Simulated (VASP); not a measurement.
The system is InTe.

```
CELL_PARAMETERS angstrom
0.00000 3.08000 3.08000
3.08000 0.00000 3.08000
3.08000 3.08000 0.00000
ATOMIC_POSITIONS crystal
Te 0.50000 0.50000 0.50000
In 0.00000 0.00000 0.00000
```

* Program: VASP 6.6.1
* Task: relaxation of cell and atoms
* Functional: vdW-DF
* Potentials or basis: VASP PAW PBE potentials, release 64 (Te, In_d)
* Cutoff: 600 eV
* k mesh: 8 × 8 × 8
* Occupations: fermi-dirac, width 0.05 eV
* Spin: no spin polarisation

At the start: pressure 6.2 GPa; volume 29.22 Å³/atom.

Problem. How do energy, volume and symmetry change on relaxing?

Solution. Over 5 steps the energy falls by 74.0 meV/atom and the volume is 33.59 Å³/atom (+15.0 %); space group Fm-3m (No. 225, to 0.05 Å).

Step by step:
```tsv
step	energy change (eV)	largest force (eV/Å)	pressure (GPa)	volume (Å³)
1	0.0000	0.0000	6.24	58.44
2	-0.1450	0.0000	-0.63	68.60
3	-0.1480	0.0000	0.03	67.11
4	-0.1479	0.0000	-0.06	67.29
5	-0.1480	0.0000	-0.01	67.18
```

Final structure:
```
CELL_PARAMETERS angstrom
0.00000 3.22646 3.22646
3.22646 0.00000 3.22646
3.22646 3.22646 0.00000
ATOMIC_POSITIONS crystal
Te 0.50000 0.50000 0.50000
In 0.00000 0.00000 0.00000
```

Caveat: the PAW data sets were made with another functional, which shifts forces and pressure a little; the volume moved by +15 % from the deposited cell, more than functionals usually miss.

The vdW-DF cell relaxation behind this (2 atoms in its input) took 3.4 min on one MPI rank of AMD EPYC 9R45 (Zen 5). Command: `mpirun -np 1 vasp_std > vasp.out`. The host was shared with other jobs.
